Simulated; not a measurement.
# Cu3PdN: do energies and stresses tell the same story?

Theory: DFT PBE, scalar-relativistic, plane waves, PAW.

Settings: cutoff 420 eV, Γ-centred mesh 10×10×10 on the computed 5-atom cell, Gaussian smearing of 0.10 eV; no spin polarisation.

Relaxed cell: Pm-3m, a = 3.885 Å, b = 3.885 Å, c = 3.885 Å, α = 90.00°, β = 90.00°, γ = 90.00°, 5 atoms in the primitive cell. Whether it is the stable form of this composition wasn't checked.

Energies at zero smearing and pressures from the stress tensor, at volumes with shape and atoms relaxed:
```csv
V (Å³/atom),E − E(first) (meV/atom),P (GPa)
10.319,0.00,28.61
10.670,-52.33,19.35
11.022,-86.07,11.66
11.374,-104.41,5.29
11.726,-110.06,0.01
12.078,-105.08,-4.42
12.429,-91.17,-8.12
12.898,-61.28,-12.12
```

Question: Check P = −dE/dV between neighbouring volumes, and get the bulk modulus from the pressures alone.

Answer: With 1 eV/Å³ = 160.2 GPa:
```json
{"middle V (Å³/atom)": "10.495", "−ΔE/ΔV (GPa)": "23.833", "mean P (GPa)": "23.978"}
{"middle V (Å³/atom)": "10.846", "−ΔE/ΔV (GPa)": "15.366", "mean P (GPa)": "15.505"}
{"middle V (Å³/atom)": "11.198", "−ΔE/ΔV (GPa)": "8.353", "mean P (GPa)": "8.476"}
{"middle V (Å³/atom)": "11.550", "−ΔE/ΔV (GPa)": "2.574", "mean P (GPa)": "2.650"}
{"middle V (Å³/atom)": "11.902", "−ΔE/ΔV (GPa)": "-2.265", "mean P (GPa)": "-2.204"}
{"middle V (Å³/atom)": "12.253", "−ΔE/ΔV (GPa)": "-6.335", "mean P (GPa)": "-6.270"}
{"middle V (Å³/atom)": "12.664", "−ΔE/ΔV (GPa)": "-10.210", "mean P (GPa)": "-10.124"}
```

The two differ by 0.14 GPa at most. The mean of two end pressures misses the average over a step by about ΔV² P″/12, up to 0.15 GPa here; with that taken off 0.03 GPa remains. The stress is the derivative of the free energy, not of the energy at zero smearing, and with free energies 0.01 GPa remains. Around V = 11.726 Å³/atom, the two neighbours give B = −V ΔP/ΔV = 11.726 × 9.71 / 0.704 = 161.8 GPa, against B0 = 161.4 GPa from the Birch–Murnaghan fit of the energies.

A ferromagnetic start lost its moments in a first run, so spin was left out; other magnetic orders weren't tried.

Cost: 9 runs of about 2.9 core-minutes in all, on Arm Neoverse V1 (shared hosts).